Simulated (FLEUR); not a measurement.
# Hf (Im-3m) in FLEUR: a series of runs, part 2 of 2

FLEUR MaX-R8.1 (later development tree). Earlier steps stand in the parts before.

## 3. Equation of state, SCAN, 22.11 Å³/atom (volume scaled by 0.94)

The input, inp.xml:

```xml
<?xml version="1.0" encoding="UTF-8" standalone="no"?>
<fleurInput fleurInputVersion="0.39">
   <comment>
      Hf                                                                                                  
   </comment>
   <calculationSetup>
      <cutoffs Kmax="4.1" Gmax="12.7" GmaxXC="12.7" numbands="0"/>
      <scfLoop itmax="80" minDistance="0.0001" maxIterBroyd="30" imix="Anderson" alpha="0.05" precondParam="0.0" spinf="2.0" sdNocoIR="T"/>
      <coreElectrons ctail="F" frcor="F" kcrel="0" coretail_lmax="0"/>
      <xcFunctional name="LibXC" relativisticCorrections="F">
         <LibXCName exchange="mgga_x_scan" correlation="mgga_c_scan"/>
         <AuxGGA exchange="117" correlation="130"/>
      </xcFunctional>
      <magnetism jspins="1"/>
      <soc l_soc="F" theta="0.0" phi="0.0" spav="F"/>
      <expertModes spex="0" secvar="F"/>
      <geometryOptimization l_f="F" forcealpha="1.0" forcemix="BFGS" epsdisp="0.00001" epsforce="0.00001"/>
      <ldaU l_linMix="F" mixParam="0.05" spinf="1.0"/>
   </calculationSetup>
   <cell>
      <bzIntegration valenceElectrons="26.0" mode="hist" fermiSmearingEnergy="0.00183747">
         <kPointListSelection listName="default-1"/>
         <!-- k-points included here -->
         <xi:include xmlns:xi="http://www.w3.org/2001/XInclude" href="kpts.xml"> </xi:include>
      </bzIntegration>
      <!-- symmetry operations included here -->
      <xi:include xmlns:xi="http://www.w3.org/2001/XInclude" href="sym.xml"> </xi:include>
      <bulkLattice scale="0.9795861087">
         <bravaisMatrix>
            <row-1>   -3.4109556549029998     3.4109556549029998     3.4109556549029998</row-1>
            <row-2>    3.4109556549029998    -3.4109556549029998     3.4109556549029998</row-2>
            <row-3>    3.4109556549029998     3.4109556549029998    -3.4109556549029998</row-3>
         </bravaisMatrix>
      </bulkLattice>
   </cell>
   <atomSpecies>
      <species name="Hafnium (Hf)" element="Hf" atomicNumber="72">
         <mtSphere radius="2.66" gridPoints="879" logIncrement="0.015"/>
         <atomicCutoffs lmax="10" lnonsphr="10"/>
         <electronConfig flipSpins="F">
            <coreConfig>(1s1/2) (2s1/2) (2p1/2) (2p3/2) (3s1/2) (3p1/2) (3p3/2) (4s1/2) (3d3/2) (3d5/2) (4p1/2) (4p3/2) (4d3/2) (4d5/2)</coreConfig>
            <valenceConfig>(5s1/2) (5p1/2) (5p3/2) (6s1/2) (4f5/2) (4f7/2) (5d3/2) (5d5/2)</valenceConfig>
            <stateOccupation state="(5d3/2)" spinUp="0.400000" spinDown="0.400000"/>
            <stateOccupation state="(5d5/2)" spinUp="0.600000" spinDown="0.600000"/>
         </electronConfig>
         <energyParameters s="6" p="6" d="5" f="4"/>
         <lo type="SCLO" l="0" n="5" eDeriv="0"/>
         <lo type="SCLO" l="1" n="5" eDeriv="0"/>
         <lo type="SCLO" l="2" n="5" eDeriv="2"/>
         <lo type="SCLO" l="3" n="4" eDeriv="2"/>
      </species>
   </atomSpecies>
   <atomGroups>
      <atomGroup species="Hafnium (Hf)">
         <relPos label="                   1">.0000000000 .0000000000 .0000000000</relPos>
         <force calculate="T" relaxXYZ="TTT"/>
      </atomGroup>
   </atomGroups>
   <output dos="F" band="F" slice="F">
      <checks vchk="F" cdinf="F"/>
      <bandDOS minEnergy="-.5*Htr" maxEnergy="0.5*Htr" sigma="0.015" storeEVData="T"/>
      <vacuumDOS vacdos="F" integ="F" star="F" nstars="0" locx1="0.0" locy1="0.0" locx2="0.0" locy2="0.0" nstm="0" tworkf="0.0"/>
      <unfoldingBand unfoldBand="F" supercellX="1" supercellY="1" supercellZ="1"/>
      <plotting iplot="0" polar="F">
         <plot TwoD="T" vec1="  1.0  0.0  0.0" vec2="  0.0  1.0  0.0" vec3="  0.0  0.0  1.0" zero="  0.0  0.0  0.0" file="plot"/>
      </plotting>
      <chargeDensitySlicing numkpt="0" minEigenval="0.0" maxEigenval="0.0" nnne="0" pallst="F"/>
      <specialOutput eonly="F"/>
      <moessbauerParams electricFieldGradient="T" isomerShift="T" coreHyperfine="T" valenceHyperfine="T"/>
      <magneticCircularDichroism mcd="F" energyLo="-10.0" energyUp="0.0"/>
   </output>
  <!-- We include the file relax.xml here to enable relaxations (see documentation) -->
  <xi:include xmlns:xi="http://www.w3.org/2001/XInclude" href="relax.xml"> <xi:fallback/> </xi:include>
</fleurInput>
```

Potentials or basis: all-electron, FLAPW.

Command:

```
inpgen -f crystal.txt -profile fastHighL
# inp.xml edited to the form shown
fleur_MPI
```

Output:

```text
Welcome to FLEUR        (www.flapw.de)
      MaX-Release 8.1          (www.max-centre.eu)
 func_ids         267         263         267         263
 MetaGGA potential functional detected - V_tau will be computed
 Auxiliary Potential for radial basis: exchange=         117  correlation=         130
The functional 'SCAN exchange of Sun, Ruzsinszky, and Perdew' is an exchange functional, it belongs to the 'MGGA' family and is defined in the reference(s):
[1] J. Sun, A. Ruzsinszky, and J. P. Perdew.,  Phys. Rev. Lett. 115, 036402 (2015)
The functional 'SCAN correlation of Sun, Ruzsinszky, and Perdew' is a correlation functional, it belongs to the 'MGGA' family and is defined in the reference(s):
[1] J. Sun, A. Ruzsinszky, and J. P. Perdew.,  Phys. Rev. Lett. 115, 036402 (2015)
 Using same functional for VXC and EXC

 ========== k-point set info ==========
 Selected k-point list: default-1
 k-point list type: mesh
[... 33 lines left out ...]
[1] J. P. Perdew, K. Burke, and M. Ernzerhof.,  Phys. Rev. Lett. 77, 3865 (1996)
[2] J. P. Perdew, K. Burke, and M. Ernzerhof.,  Phys. Rev. Lett. 78, 1396 (1997)
 Using same functional for VXC and EXC
 Iteration:     3   Distance:      43.20785095 me/bohr^3
The functional 'Hammer, Hansen, and Norskov' is an exchange functional, it belongs to the 'GGA' family and is defined in the reference(s):
[1] B. Hammer, L. B. Hansen, and J. K. Nørskov.,  Phys. Rev. B 59, 7413 (1999)
[... 68 lines left out ...]
The functional 'Hammer, Hansen, and Norskov' is an exchange functional, it belongs to the 'GGA' family and is defined in the reference(s):
[1] B. Hammer, L. B. Hansen, and J. K. Nørskov.,  Phys. Rev. B 59, 7413 (1999)
The functional 'Perdew, Burke & Ernzerhof' is a correlation functional, it belongs to the 'GGA' family and is defined in the reference(s):
[1] J. P. Perdew, K. Burke, and M. Ernzerhof.,  Phys. Rev. Lett. 77, 3865 (1996)
[2] J. P. Perdew, K. Burke, and M. Ernzerhof.,  Phys. Rev. Lett. 78, 1396 (1997)
 Using same functional for VXC and EXC
 Iteration:    14   Distance:       0.00013810 me/bohr^3
The functional 'Hammer, Hansen, and Norskov' is an exchange functional, it belongs to the 'GGA' family and is defined in the reference(s):
[1] B. Hammer, L. B. Hansen, and J. K. Nørskov.,  Phys. Rev. B 59, 7413 (1999)
The functional 'Perdew, Burke & Ernzerhof' is a correlation functional, it belongs to the 'GGA' family and is defined in the reference(s):
[1] J. P. Perdew, K. Burke, and M. Ernzerhof.,  Phys. Rev. Lett. 77, 3865 (1996)
[2] J. P. Perdew, K. Burke, and M. Ernzerhof.,  Phys. Rev. Lett. 78, 1396 (1997)
 Using same functional for VXC and EXC
 Iteration:    15   Distance:       0.00004800 me/bohr^3

 ********************************************************************
 Run finished successfully
 Stop message:
   all done
 ********************************************************************
```

out.xml (last iteration):

```text
<iteration numberForCurrentRun="   15" overallNumber="   15">
         <energyParameters units="Htr">
            <atomicEP atomType="1" spin="1" branch="6s" branchLowest="-1.81" branchHighest="1.89" value="0.3037953460"/>
            <atomicEP atomType="1" spin="1" branch="6p" branchLowest="-0.61" branchHighest="2.72" value="0.4366803336"/>
            <atomicEP atomType="1" spin="1" branch="5d" branchLowest="-6.94" branchHighest="0.93" value="0.4527464476"/>
            <atomicEP atomType="1" spin="1" branch="4f" branchLowest="-9.99" branchHighest="0.02" value="0.0425986511"/>
[... 98 lines left out ...]
            </atomTypeDependentContributions>
            <tkbTimesEntropy value="0.0004750927"/>
            <freeEnergy value="-15097.4016777506"/>
            <extrapolationTo0K value="-15097.4014402042"/>
         </totalEnergy>
         <densityConvergence units="me/bohr^3">
            <chargeDensity spin="1" distance="0.0000479983"/>
         </densityConvergence>
      </iteration>
```

Run time: 20 s. Hardware: 1 thread of Intel Xeon Platinum 8375C at 2.90GHz (Ice Lake), shared host; peak memory 0.09 GiB.

Results:

- Free energy: -410821.2284 eV
- Band gap on the k mesh: none (metal or under the smearing width)
- Valence electrons inside the program's atomic spheres: Hf 24.11 (radii Hf 2.66 bohr)

Caveat: the meta-GGA is that of a development version, with a GGA for the radial functions and cores and without core tails.

## 4. Equation of state, SCAN, 22.58 Å³/atom (volume scaled by 0.96)

inp.xml, as its differences from that of step 3:

```diff
@@ -27,3 +27,3 @@
       <xi:include xmlns:xi="http://www.w3.org/2001/XInclude" href="sym.xml"> </xi:include>
-      <bulkLattice scale="0.9795861087">
+      <bulkLattice scale="0.9864848297">
          <bravaisMatrix>
```

Command:

```
inpgen -f crystal.txt -profile fastHighL
# inp.xml edited to the form shown
fleur_MPI
```

It took 19 s on 1 thread of Intel Xeon Platinum 8375C at 2.90GHz (Ice Lake), shared host; peak memory 0.09 GiB.

Results (log left out):

```yaml
Free_energy: -410821.2142 eV
Band_gap_on_the_k_mesh: none (metal or under the smearing width)
Valence_electrons_inside_the_program's_atomic_spheres: Hf 24.07 (radii Hf 2.66 bohr)
```

Caveat: the meta-GGA is that of a development version, with a GGA for the radial functions and cores and without core tails.

## 5. Equation of state, SCAN, 23.52 Å³/atom

inp.xml, as its differences from that of step 4:

```diff
@@ -27,3 +27,3 @@
       <xi:include xmlns:xi="http://www.w3.org/2001/XInclude" href="sym.xml"> </xi:include>
-      <bulkLattice scale="0.9864848297">
+      <bulkLattice scale="1.0000000000">
          <bravaisMatrix>
```

Command:

```
inpgen -f crystal.txt -profile fastHighL
# inp.xml edited to the form shown
fleur_MPI
```

Run time: 21 s. Hardware: 1 thread of Intel Xeon Platinum 8375C at 2.90GHz (Ice Lake), shared host; peak memory 0.09 GiB.

It converged, with:

| Item | Value |
| --- | --- |
| Free energy | -410821.1705 eV |
| Band gap on the k mesh | none (metal or under the smearing width) |
| Valence electrons inside the program's atomic spheres | Hf 24.00 (radii Hf 2.66 bohr) |

Caveat: the meta-GGA is that of a development version, with a GGA for the radial functions and cores and without core tails.

## 6. Equation of state, SCAN, 24.46 Å³/atom (volume scaled by 1.04)

inp.xml, as its differences from that of step 5:

```diff
@@ -27,3 +27,3 @@
       <xi:include xmlns:xi="http://www.w3.org/2001/XInclude" href="sym.xml"> </xi:include>
-      <bulkLattice scale="1.0000000000">
+      <bulkLattice scale="1.0131594038">
          <bravaisMatrix>
```

Potentials or basis: all-electron, FLAPW.

Command:

```
inpgen -f crystal.txt -profile fastHighL
# inp.xml edited to the form shown
fleur_MPI
```

It took 23 s on 1 thread of Intel Xeon Platinum 8375C at 2.90GHz (Ice Lake), shared host; peak memory 0.09 GiB.

Results (log left out):

| Property | Result |
| --- | --- |
| Free energy | -410821.1096 eV |
| Band gap on the k mesh | none (metal or under the smearing width) |
| Valence electrons inside the program's atomic spheres | Hf 23.94 (radii Hf 2.66 bohr) |

Caveat: the meta-GGA is that of a development version, with a GGA for the radial functions and cores and without core tails.

## 7. Equation of state, SCAN, 24.93 Å³/atom (volume scaled by 1.06)

inp.xml, as its differences from that of step 6:

```diff
@@ -27,3 +27,3 @@
       <xi:include xmlns:xi="http://www.w3.org/2001/XInclude" href="sym.xml"> </xi:include>
-      <bulkLattice scale="1.0131594038">
+      <bulkLattice scale="1.0196128224">
          <bravaisMatrix>
```

Command:

```
inpgen -f crystal.txt -profile fastHighL
# inp.xml edited to the form shown
fleur_MPI
```

Run time: 25 s. Hardware: 1 thread of Intel Xeon Platinum 8375C at 2.90GHz (Ice Lake), shared host; peak memory 0.09 GiB.

Results (log left out):

```
Free energy                                           : -410821.0737 eV
Band gap on the k mesh                                : none (metal or under the smearing width)
Valence electrons inside the program's atomic spheres : Hf 23.91 (radii Hf 2.66 bohr)
```

Caveat: the meta-GGA is that of a development version, with a GGA for the radial functions and cores and without core tails.

## 8. Equation of state, SCAN

This step only gathers the single runs of the series.

What came out:

* Equilibrium volume: 21.28 Å³/atom (rough: see the caveat)
* Bulk modulus: 109 GPa (rough)

Energy against volume, from the lowest point:
```tsv
volume (Å³/atom)	energy (meV/atom)
22.112	0.00
22.582	14.17
23.523	57.86
24.464	118.79
24.934	154.67
```

Caveat: the minimum lies near or beyond the end of the volumes run; the meta-GGA is that of a development version, with a GGA for the radial functions and cores and without core tails. Spin-orbit coupling is left out, which matters for the levels of Hf.
